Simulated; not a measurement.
# Nb2O5: course of a relaxation

Computed with an electronic-structure code, DFT PBEsol, scalar-relativistic, plane waves, PAW. (420 eV cutoff, 8×8×8 k-mesh, Gaussian smearing of 0.02 eV, no spin polarisation)

What was changed: biaxial strain in the a-b plane, c and atoms relaxed: -1.5 %.

Command:

```bash
dft run input.yaml --threads 2 --pin off --max-ram 5120MiB --backend cpu --events-out ev --progress --plain --runs-dir out
```

Input:

```yaml
crystal:
  lattice:
    - [6.3375772756, -1.8815514009, 0.0100291846]
    - [6.3375772756, 1.8815514009, 0.0100291846]
    - [-0.0512771777, 0.0, 3.9936150548]
  atoms:
    - { symbol: Nb, position: [0.8533779805, 0.8533779805, 0.9376219941] }
    - { symbol: Nb, position: [0.1466220195, 0.1466220195, 0.0623780059] }
    - { symbol: O, position: [0.851142377, 0.851142377, 0.4867474186] }
    - { symbol: O, position: [0.148857623, 0.148857623, 0.5132525814] }
    - { symbol: O, position: [0.0, 0.0, 0.0] }
    - { symbol: O, position: [0.6848451587, 0.6848451587, 0.0037574698] }
    - { symbol: O, position: [0.3151548413, 0.3151548413, 0.9962425302] }
basis:
  ecutwfc: 420
kpoints:
  mp_grid: { grid: [8, 8, 8] }
hamiltonian:
  xc: pbesol
scf:
  occupations: { method: gaussian, width: 0.02 }
output:
  forces: true
  stress: true
  eigenvalues: true
relax:
  adjacent_minimum: "off"
  f_tol: 0.008
  max_steps: 40
  cell: { stress_tol: 0.015, fix: [a, b, gamma] }
```

F is the free energy. Steps run on the plane waves of an earlier cell, but the last one, and at times one on the way, on a freshly chosen basis, so a repeated geometry can differ a little in energy. The held parts of the cell keep their stress, so P needn't end at zero.

Steps:

```csv
step,F − F(1) (eV),largest force component (eV/Å),V (Å³/atom),P (GPa)
1,0.0000,0.670,13.606,4.10
2,-0.0231,0.278,13.513,5.03
3,-0.0262,0.207,13.532,4.82
4,-0.0290,0.067,13.626,4.09
5,-0.0291,0.009,13.630,3.99
6,-0.0291,0.003,13.631,4.01
7,-0.0299,0.003,13.631,4.02
8,-0.0298,0.001,13.634,3.99
9,-0.0299,0.001,13.634,3.99
```

Relaxed structure:

```cif
data_structure
_symmetry_space_group_name_H-M 'P 1'
_symmetry_Int_Tables_number 1
_cell_length_a 6.6110
_cell_length_b 6.6110
_cell_length_c 4.0020
_cell_angle_alpha 90.790
_cell_angle_beta 90.790
_cell_angle_gamma 33.071
_cell_volume 95.43
loop_
_atom_site_label
_atom_site_type_symbol
_atom_site_fract_x
_atom_site_fract_y
_atom_site_fract_z
_atom_site_occupancy
Nb1 Nb 0.85314 0.85314 0.92242 1
Nb2 Nb 0.14686 0.14686 0.07758 1
O1 O 0.85159 0.85159 0.47927 1
O2 O 0.14841 0.14841 0.52073 1
O3 O 0.00000 0.00000 0.00000 1
O4 O 0.68472 0.68472 0.00471 1
O5 O 0.31528 0.31528 0.99529 1
```

Symmetry: C2/m, No. 12, monoclinic system. Conventional cell: a = 12.675 Å, b = 3.763 Å, c = 4.002 Å, α = 90.00°, β = 90.82°, γ = 90.00°. Around Nb (site symmetry m) lie 4 O at 1.77 to 1.96 Å. O (site symmetry m) has 1 Nb at 1.77 Å as nearest neighbours. O (site symmetry 2/m) is surrounded by 2 Nb at 1.88 Å. O (site symmetry m) is surrounded by 3 Nb at 1.96 to 2.16 Å.

The run converged. Time: 41 s on 2 threads of AMD EPYC 9R45 96-Core Processor (Zen 5), on a shared host, peak memory 0.72 GiB.